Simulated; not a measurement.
A 6-atom cell of PbIF from a published structure, relaxed with r2SCAN+rVV10 in a PAW code: space group P4/nmm (No. 129), tetragonal; conventional cell a = 4.211 Å, c = 8.893 Å, 26.29 Å³ an atom. Pb is surrounded by 4 F at 2.55 Å and 4 I at 3.36 Å; I is surrounded by 4 Pb at 3.36 Å; F is surrounded by 4 Pb at 2.55 Å. The primitive cell holds 6 atoms in 157.72 Å³. Spin-unpolarised calculation; the starting structure is a published one, and the numbers are computed.

Computed values: PBE gives a gap of 1.81 eV and PBE0 (25 % exact exchange) 3.28 eV; one over PBE's mean ε∞ is 0.168. HSE06 (4×4×2) gives a least gap of 2.62 eV, direct.

**What is the density?** The cell holds 2 Pb, 2 I, 2 F: M = 2×207.200 + 2×126.904 + 2×18.998 = 706.20 u in V = 157.72 Å³. ρ = 1.66054 × M/V = 1.66054 × 706.20/157.72 = 7.435 g/cm³, for the static r2SCAN+rVV10 lattice.

**Taking the gap as linear in the share of unscreened exchange, estimate the gap of the hybrid whose share is 1/ε∞.** The slope is (3.28 − 1.81)/0.25 = 5.88 eV per unit share, so E_g ≈ 1.81 + 5.88 × 0.168 = 2.80 eV. The run with that share gives 2.79 eV (4×4×2 mesh), -0.01 eV from the straight line.

**At what wavelength does absorption set in by HSE06, excitons left aside?** λ = 1239.84 eV nm/E: 473 nm for the least gap. The direct edge lies in the visible range.

Spin-orbit coupling is left out; in compounds of Pb, Bi, Tl or Hg it can lower a gap by up to about 1 eV, split its edges or invert the bands.

The meshes of the hybrids are coarse, so their gaps aren't converged to the digits shown.

Time and hardware: 8 timed runs behind this (inputs of 6 atoms) took 6.1 s to 1.8 min of wall time each (median 59 s), on 2 threads of AMD EPYC 7R13 (Zen 3), plus one NVIDIA H100 GPU for 3 of the runs. Among them: PBE band structure, 12 s on 2 threads; r2SCAN+rVV10 relaxation, 99 s on 2 threads. The times give a sense of scale, and aren't a controlled comparison. The hosts were shared with other jobs. The program was a development build.
